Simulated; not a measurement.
# CdTe with Se replacing Te: Gradients around a point defect

Defect: Se replacing Te, neutral cell, 54 atoms; a supercell of CdTe (zinc blende type, F-43m) built from a structure deposited in the COD, with the ions relaxed around the defect (PBE).

Space group F-43m (No. 216); a = 19.2300 Å.

```csv
site,Wyckoff,site symmetry,x,y,z
Cd1,16e,.3m,0.4206,0.0794,0.4206
Cd3,24g,2.mm,0.7500,0.0830,0.7500
Cd5,48h,..m,0.7497,0.9165,0.5835
Cd14,4d,-43m,0.7500,0.7500,0.7500
Cd18,16e,.3m,0.0832,0.5832,0.9168
Se,4a,-43m,0.5000,0.0000,0.5000
Te29,48h,..m,0.6656,0.0005,0.6656
Te32,16e,.3m,0.8333,0.8333,0.6667
Te36,16e,.3m,0.1666,0.6666,0.8334
Te42,24f,2.mm,0.0000,0.6668,0.0000
```

One atom of each set is listed; the run and its k-mesh use a cell of 54 atoms with edges of 13.60, 13.60, 13.60 Å.

Level of theory: DFT, PBE, plane waves and PAW, scalar-relativistic, 420 eV cutoff, Γ-centred 2×2×2 k-points, Fermi–Dirac smearing 0.01 eV.

V_zz is the principal component of the electric field gradient with the largest magnitude, and η = (V_xx − V_yy)/V_zz.

Q: What gradients do the nuclei at and around the defect feel?

A: The run is not spin-polarised.

```csv
site,atoms alike,distance (Å),V_zz (10²¹ V/m²),η
Se,1,0.00,0.00,–
Cd1,4,2.64,-0.72,0.00
Te29,12,4.50,2.78,0.35
Cd5,12,5.31,-0.19,0.48
Te42,6,6.41,0.056,0.38
Cd3,6,6.98,-0.46,0.64
Te32,4,7.85,-0.38,0.00
Te36,4,7.85,-0.56,0.00
Cd14,1,8.33,0.00,–
Cd18,4,8.33,0.14,0.00
```

In the pure host every site is cubic and has no gradient, so all of these come from the defect and its images.

The impurity has 4 Cd at 2.64 Å.

The defect repeats with the cell of 54 atoms, so it feels its images. Cd3, Te32, Te36, Cd14 and Cd18 lie about as near to a second image as to the first, so V_zz and η there (zeros too) aren't those beside a lone defect. The relaxation keeps the site symmetry -43m of the start, so the impurity can't leave its site; a start off the site could end lower. Without spin–orbit coupling the gradients at and beside Te can be off by some per cent, at some sites by more. With a gap of 0.8 eV on this mesh, small gradients can still move by 0.1 × 10²¹ V/m² or more as the k-mesh gets denser.

The relaxation (4 steps) took 2 min of wall time (7.3 min of CPU time) and 6.3 GiB at its peak, on 4 threads of AMD EPYC 9R45 96-Core Processor (Zen 5) (x86_64; 8 cores open to the job, memory cap 10.0 GiB, no GPU), a shared host with a load of 0.5 a core.
